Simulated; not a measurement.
**LuGeIr: a Lu atom hops into a vacancy**

Aim: the barrier for Lu18 to jump 3.51 Å into the empty Lu site beside it, in a 1×2×1 supercell of LuGeIr with one Lu atom removed. The band relaxes its own ends first.

Program: an electronic-structure code. Level of theory: DFT PBEsol, plane waves, PAW, scalar-relativistic, no spin polarisation. These are calculated values, not measurements.

## (1) The starting structure

The cell holds 23 atoms (Ge8Ir8Lu7): a = 6.627 Å, b = 8.335 Å, c = 7.483 Å, α = 90.00°, β = 90.00°, γ = 90.00°.

The empty site lies at (3.36, 7.25, 8.90) Å, and Lu18 starts at (3.25, 5.18, 6.06) Å. All atoms were shaken by about 0.02 Å to break the symmetry.

The coordinates stand in the first input below.

## (2) Relaxing the ends and the band

crystal.atoms is the first end and neb.final_atoms the second, which differs in Lu18 alone.

input.yaml

```yaml
crystal:
  lattice:
    - [6.626733, 0.0, 0.0]
    - [0.0, 8.334746, 0.0]
    - [0.0, 0.0, 7.482723]
  atoms:
    - { symbol: Ir, position: [0.33896086, 0.12235004, 0.43812712] }
    - { symbol: Ir, position: [0.15447836, 0.37748548, 0.93569365] }
    - { symbol: Ir, position: [0.83812244, 0.13023248, 0.06564569] }
    - { symbol: Ir, position: [0.66347292, 0.37490546, 0.56060221] }
    - { symbol: Lu, position: [0.98525914, 0.12933739, 0.6875809] }
    - { symbol: Lu, position: [0.50602735, 0.37692145, 0.18987977] }
    - { symbol: Lu, position: [0.49077037, 0.12312403, 0.80958911] }
    - { symbol: Lu, position: [0.00817995, 0.3771977, 0.30770339] }
    - { symbol: Ge, position: [0.21527261, 0.12355318, 0.11301663] }
    - { symbol: Ge, position: [0.28701636, 0.37362244, 0.61122863] }
    - { symbol: Ge, position: [0.70802727, 0.1272699, 0.38277335] }
    - { symbol: Ge, position: [0.78805244, 0.37497417, 0.88443661] }
    - { symbol: Ir, position: [0.33804789, 0.6269363, 0.43493935] }
    - { symbol: Ir, position: [0.16158844, 0.87644375, 0.94099448] }
    - { symbol: Ir, position: [0.83824676, 0.62674962, 0.06000591] }
    - { symbol: Ir, position: [0.66451445, 0.8752106, 0.56198833] }
    - { symbol: Lu, position: [0.9932445, 0.62638048, 0.69038902] }
    - { symbol: Lu, position: [0.49040444, 0.62151149, 0.81038919] }
    - { symbol: Lu, position: [0.00956331, 0.87540877, 0.30778353] }
    - { symbol: Ge, position: [0.2111661, 0.62295347, 0.11477173] }
    - { symbol: Ge, position: [0.28720597, 0.87731994, 0.61325676] }
    - { symbol: Ge, position: [0.71332659, 0.6286713, 0.38389272] }
    - { symbol: Ge, position: [0.78624696, 0.87372813, 0.88847262] }
kpoints:
  mp_grid: { grid: [2, 2, 2] }
magnetization:
  spin_polarized: false
scf:
  occupations: { method: fermi_dirac, width: 0.1 }
hamiltonian:
  pseudopotentials: { kind: paw }
  xc: pbesol
basis:
  ecutwfc: 420
neb:
  images: 3
  relax_end_points: true
  climbing: true
  f_tol: 0.05
  max_iterations: 40
  order_check: false
  final_atoms:
    - { symbol: Ir, position: [0.33896086, 0.12235004, 0.43812712] }
    - { symbol: Ir, position: [0.15447836, 0.37748548, 0.93569365] }
    - { symbol: Ir, position: [0.83812244, 0.13023248, 0.06564569] }
    - { symbol: Ir, position: [0.66347292, 0.37490546, 0.56060221] }
    - { symbol: Lu, position: [0.98525914, 0.12933739, 0.6875809] }
    - { symbol: Lu, position: [0.50602735, 0.37692145, 0.18987977] }
    - { symbol: Lu, position: [0.49077037, 0.12312403, 0.80958911] }
    - { symbol: Lu, position: [0.00817995, 0.3771977, 0.30770339] }
    - { symbol: Ge, position: [0.21527261, 0.12355318, 0.11301663] }
    - { symbol: Ge, position: [0.28701636, 0.37362244, 0.61122863] }
    - { symbol: Ge, position: [0.70802727, 0.1272699, 0.38277335] }
    - { symbol: Ge, position: [0.78805244, 0.37497417, 0.88443661] }
    - { symbol: Ir, position: [0.33804789, 0.6269363, 0.43493935] }
    - { symbol: Ir, position: [0.16158844, 0.87644375, 0.94099448] }
    - { symbol: Ir, position: [0.83824676, 0.62674962, 0.06000591] }
    - { symbol: Ir, position: [0.66451445, 0.8752106, 0.56198833] }
    - { symbol: Lu, position: [0.9932445, 0.62638048, 0.69038902] }
    - { symbol: Lu, position: [0.5069093, 0.86984585, 1.18913745] }
    - { symbol: Lu, position: [0.00956331, 0.87540877, 0.30778353] }
    - { symbol: Ge, position: [0.2111661, 0.62295347, 0.11477173] }
    - { symbol: Ge, position: [0.28720597, 0.87731994, 0.61325676] }
    - { symbol: Ge, position: [0.71332659, 0.6286713, 0.38389272] }
    - { symbol: Ge, position: [0.78624696, 0.87372813, 0.88847262] }
```

Command:

```sh
$ dft run input.yaml --threads 4 --pin off --max-ram 8192MiB --backend cpu --events-out ev --progress --plain --runs-dir out
```

Standard output, cut to the lines that bear on the results:

```text
Warning: neb: disabling space-group detection — the band's intermediate images generally break the endpoint symmetry, so no spatial operation reduces the k-mesh or symmetrises the density, except that a semilocal band can use its path's symmetry ahead of convergence; time reversal is [...]
Warning: RAYON_NUM_THREADS=4 ignored (pool sized by the plan → 4); use --threads N
[...]
Pseudopotentials: kind: paw
Pseudopotential: Ir, paw, valence charge 17, recommended cutoff 420 eV (normal), Ir.paw
Pseudopotential: Lu, paw, valence charge 25, recommended cutoff 420 eV (normal), Lu.paw
Pseudopotential: Ge, paw, valence charge 14, recommended cutoff 420 eV (normal), Ge.paw
Functional definition: PBEsol
[...]
parallel-image band execution: 3 concurrent image workers
NEB image 0
Crystal: 23 atoms, lattice volume = 413.287 Å³
Basis set: ecut = 420 eV, 8057 PW (Γ), exchange–correlation on 90×120×108 points (8 copies of the dense FFT grid, shifted against one another)
Bands: 254, of which v1, the nominal top of the filled ones, is band 212 counted from 1 (211 counted from 0)
Symmetry: 1 space group operations
k-points: 8
[...]
SCF iter   1: F=—  HF=-230719.397480 eV  |F-HF|=—  |Δ(HF+E_count)|=         —  Δρ=4.25e-3  dr2=9.25e-2  ethr=1.77e-3  ⟨swp⟩=5.6  Hψ=8512  notcnv=0  defer=87
[...]
NSCF: frozen V_eff on 8 k-points
NEB image 4
[...]
NSCF: frozen V_eff on 8 k-points
NEB end point (image 0): max|allowed force component| = 8.914e-1 eV/Å (the criterion of neb.relax_end_points is 1.000e-2)
NEB end point (image 4): max|allowed force component| = 8.528e-1 eV/Å (the criterion of neb.relax_end_points is 1.000e-2)
NEB image 0, for its relaxation
[...]
NEB image 0, for its relaxation
[...]
NEB image 0, for its relaxation
[...]
SCF iter   6: F=—  HF=-230719.882829 eV  |F-HF|=—  |Δ(HF+E_count)|=   9.87e-5  Δρ=1.15e-4  dr2=4.12e-5  ethr=3.64e-8  ⟨swp⟩=3.0  Hψ=4871  notcnv=0  defer=164
```

## (3) The log goes on

Output, continued, cut to the lines that bear on the results:

```text
SCF iter   7: F=—  HF=-230719.882853 eV  |F-HF|=—  |Δ(HF+E_count)|=   2.33e-5  Δρ=3.20e-5  dr2=3.26e-6  ethr=9.75e-9  ⟨swp⟩=3.0  Hψ=4241  notcnv=0  defer=164
[...]
NEB image 0, for its relaxation
[...]
NEB image 0, for its relaxation
[...]
NEB image 0, for its relaxation
[...]
NEB image 0
[...]
NSCF: frozen V_eff on 8 k-points
NEB end point (image 0): relaxed in 43 SCF iterations, 0.528825 eV lower, largest move of an atom 0.212 Å; not tested for a saddle point
NEB image 4, for its relaxation
[...]
NEB image 4, for its relaxation
[...]
NEB image 4, for its relaxation
[...]
NEB image 4, for its relaxation
[...]
NEB image 4, for its relaxation
[...]
NEB image 4, for its relaxation
[...]
SCF iter   4: F=—  HF=-230719.891246 eV  |F-HF|=—  |Δ(HF+E_count)|=   3.33e-5  Δρ=1.73e-5  dr2=1.75e-6  ethr=8.41e-10  ⟨swp⟩=3.0  Hψ=5195  notcnv=0  defer=164
```

## (4) More of the same log

Output, continued, cut to the lines that bear on the results:

```text
SCF iter   5: F=-230719.891245 eV  HF=-230719.891245 eV  |F-HF|=7.72e-8  |Δ(HF+E_count)|=   3.62e-7  Δρ=5.51e-6  dr2=7.96e-8  ethr=2.36e-11  ⟨swp⟩=5.9  Hψ=12258  notcnv=0
[...]
NEB image 4
[...]
NSCF: frozen V_eff on 8 k-points
NEB end point (image 4): relaxed in 43 SCF iterations, 0.582785 eV lower, largest move of an atom 0.246 Å; not tested for a saddle point
NEB image 1
[...]
NEB image 2
[...]
NEB image 3
[...]
SCF iter   8: F=-230717.728575 eV  HF=-230717.728575 eV  |F-HF|=1.22e-8  |Δ(HF+E_count)|=   2.49e-7  Δρ=5.41e-6  dr2=7.14e-8  ethr=2.36e-11  ⟨swp⟩=7.0  Hψ=11411  notcnv=0
[...]
NEB iter   1: max|band force component| = 4.995e0 eV/Å  barrier→ = 4.6536 eV  barrier← = 4.6536 eV  Δτ_max = 0.2000 Å  (47 SCF iters)
[...]
NEB iter   5: max|band force component| = 9.829e-2 eV/Å  barrier→ = 2.3785 eV  barrier← = 2.3785 eV  CI = image 2  Δτ_max = 0.0083 Å  (24 SCF iters)
[...]
    - { symbol: Ir, position: [0.347823636985835, 0.6363934920595679, 0.44517098439128167] }
    - { symbol: Ir, position: [0.14202448513274912, 0.8774016760820708, 0.9454315847485267] }
    - { symbol: Ir, position: [0.8567092627596904, 0.6240320068899404, 0.053045992890897696] }
    - { symbol: Ir, position: [0.6509133533387447, 0.8650367981594709, 0.5533095254081987] }
    - { symbol: Lu, position: [0.9816947375787233, 0.6195712080739672, 0.6789198698500615] }
    - { symbol: Lu, position: [0.499364506188209, 0.7507145727613056, 0.9992400137346394] }
    - { symbol: Lu, position: [0.017039434597374403, 0.8818617725081179, 0.3195583413036795] }
    - { symbol: Ge, position: [0.19490122616350153, 0.608687075137123, 0.1483841186473899] }
    - { symbol: Ge, position: [0.2883659562834505, 0.8719616711357762, 0.6364914210267647] }
    - { symbol: Ge, position: [0.7103710244662962, 0.629468913916599, 0.3619883494157157] }
    - { symbol: Ge, position: [0.8038293847656245, 0.8927410257752476, 0.8500990505511903] }
```

It took 15 min on 4 threads of Arm Neoverse V1, shared host; peak memory 3.7 GiB.

## (5) The band, image by image

Images 0 and 4 are the ends. Energies count from image 0; the path length is the program's own measure over all atoms.

| image | path (Å) | energy (eV) | Lu18 x y z (Å) | band force (eV/Å) |
| --- | --- | --- | --- | --- |
| 0 | 0.000 | 0.0000 | 3.23 5.23 6.11 | - |
| 1 | 0.989 | 0.9855 | 3.21 5.69 6.71 | 0.017 |
| 2* | 1.978 | 2.3765 | 3.31 6.26 7.48 | 0.015 |
| 3 | 2.967 | 0.9862 | 3.41 6.83 8.24 | 0.017 |
| 4 | 3.956 | 0.0000 | 3.39 7.28 8.84 | - |

The star marks the climbing image.

image, energy (eV) and a bar:
```
        0      0.000 
        1      0.985 ############
        2      2.376 ##############################
        3      0.986 ############
        4      0.000
```

How the highest energy settled:

```csv
iteration,highest image above image 0 (eV),largest band force (eV/Å)
1,4.6536,4.995
2,2.9361,1.173
3,2.5122,0.572
4,2.4011,0.192
5,2.3785,0.098
6,2.3765,0.017
```

Positions of all images (Å):

```xyz
23
Lattice="6.627 0.000 0.000 0.000 8.335 0.000 0.000 0.000 7.483" Properties=species:S:1:pos:R:3 pbc="T T T" image=0 dE=0.0000
Ir    2.214    1.063    3.313
Ir    1.109    3.132    7.052
Ir    5.648    1.113    0.442
Ir    4.406    3.132    4.158
Lu    6.477    0.999    5.096
Lu    3.400    3.132    1.404
Lu    3.232    1.029    6.109
Lu    0.060    3.132    2.338
Ge    1.493    0.990    0.889
Ge    1.901    3.132    4.627
Ge    4.613    0.927    2.723
Ge    5.238    3.132    6.558
Ir    2.214    5.201    3.313
Ir    1.029    7.299    6.995
Ir    5.648    5.150    0.442
Ir    4.402    7.299    4.254
Lu    6.477    5.264    5.096
Lu    3.232    5.234    6.109
Lu    0.084    7.299    2.292
Ge    1.493    5.273    0.889
Ge    1.913    7.299    4.615
Ge    4.613    5.337    2.723
Ge    5.160    7.299    6.808
23
Lattice="6.627 0.000 0.000 0.000 8.335 0.000 0.000 0.000 7.483" Properties=species:S:1:pos:R:3 pbc="T T T" image=1 dE=0.9855
Ir    2.139    1.102    3.330
Ir    1.086    3.123    7.051
Ir    5.575    1.139    0.432
Ir    4.468    3.099    4.134
Lu    6.569    1.188    5.129
Lu    3.359    3.078    1.427
Lu    3.275    1.054    6.051
Lu    0.032    2.965    2.340
Ge    1.496    0.963    0.837
Ge    2.030    3.257    4.700
Ge    4.557    0.873    2.763
Ge    5.156    3.201    6.598
Ir    2.312    5.281    3.375
Ir    1.009    7.272    7.076
Ir    5.683    5.224    0.391
Ir    4.337    7.194    4.200
Lu    6.478    5.181    5.045
Lu    3.211    5.688    6.712
Lu    0.086    7.365    2.355
Ge    1.356    5.158    1.117
Ge    1.883    7.310    4.690
Ge    4.686    5.278    2.663
Ge    5.300    7.394    6.539
23
Lattice="6.627 0.000 0.000 0.000 8.335 0.000 0.000 0.000 7.483" Properties=species:S:1:pos:R:3 pbc="T T T" image=2 dE=2.3765
Ir    2.141    1.106    3.345
Ir    1.072    3.072    7.038
Ir    5.547    1.107    0.433
Ir    4.477    3.073    4.126
Lu    6.603    1.238    5.122
Lu    3.347    3.088    1.423
Lu    3.272    1.092    6.049
Lu    0.015    2.941    2.349
Ge    1.490    0.965    0.862
Ge    2.056    3.300    4.710
Ge    4.563    0.879    2.761
Ge    5.129    3.215    6.609
Ir    2.305    5.304    3.331
Ir    0.941    7.313    7.074
Ir    5.677    5.201    0.397
Ir    4.313    7.210    4.140
Lu    6.505    5.164    5.080
Lu    3.309    6.257    7.477
Lu    0.113    7.350    2.391
Ge    1.292    5.073    1.110
Ge    1.911    7.268    4.763
Ge    4.707    5.246    2.709
Ge    5.327    7.441    6.361
23
Lattice="6.627 0.000 0.000 0.000 8.335 0.000 0.000 0.000 7.483" Properties=species:S:1:pos:R:3 pbc="T T T" image=3 dE=0.9862
Ir    2.151    1.080    3.337
Ir    1.043    3.041    7.039
Ir    5.532    1.056    0.420
Ir    4.479    3.078    4.141
Lu    6.586    1.215    5.132
Lu    3.343    3.126    1.421
Lu    3.260    1.101    6.045
Lu    0.049    2.991    2.343
Ge    1.462    0.978    0.873
Ge    2.061    3.306    4.709
Ge    4.588    0.922    2.771
Ge    5.123    3.217    6.635
Ir    2.281    5.320    3.271
Ir    0.935    7.290    7.081
Ir    5.609    5.242    0.395
Ir    4.306    7.233    4.097
Lu    6.532    5.149    5.116
Lu    3.408    6.826    8.242
Lu    0.141    7.333    2.426
Ge    1.318    5.120    0.933
Ge    1.933    7.236    4.808
Ge    4.736    5.204    2.781
Ge    5.262    7.356    6.355
23
Lattice="6.627 0.000 0.000 0.000 8.335 0.000 0.000 0.000 7.483" Properties=species:S:1:pos:R:3 pbc="T T T" image=4 dE=0.0000
Ir    2.213    1.047    3.314
Ir    0.970    3.066    7.030
Ir    5.509    1.048    0.419
Ir    4.404    3.116    4.158
Lu    6.557    1.047    5.133
Lu    3.386    3.151    1.361
Lu    3.218    1.047    6.068
Lu    0.142    3.180    2.376
Ge    1.381    1.048    0.914
Ge    2.006    3.252    4.749
Ge    4.717    1.048    2.842
Ge    5.125    3.189    6.582
Ir    2.217    5.215    3.218
Ir    0.970    7.364    7.030
Ir    5.589    5.215    0.476
Ir    4.404    7.313    4.158
Lu    6.535    5.215    5.179
Lu    3.386    7.279    8.844
Lu    0.142    7.249    2.376
Ge    1.457    5.215    0.663
Ge    2.006    7.178    4.749
Ge    4.705    5.215    2.856
Ge    5.124    7.240    6.582
```

## (6) Summary of results

| quantity | value |
| --- | --- |
| relaxation of the ends | 0.529 eV lower, moves up to 0.21 Å; 0.583 eV lower, moves up to 0.25 Å |
| barrier forwards | 2.376 eV |
| barrier backwards | 2.376 eV |
| second end relative to first | 0.000 eV |
| highest image | 2 of 0 to 4, climbing |
| band iterations | 6 |

What this shows: The barrier from the first end is 2.38 eV, 92 times kT at 300 K; with a typical attempt rate of 10^13 per second that is roughly 10^-27 events a second. Both ends agree in energy to 1 meV. The input switches the test of curvatures off, so the top was not shown to be a first-order saddle. In 23 atoms the vacancy feels its images, and neither cell size nor mesh was tested. The k-mesh is coarse.
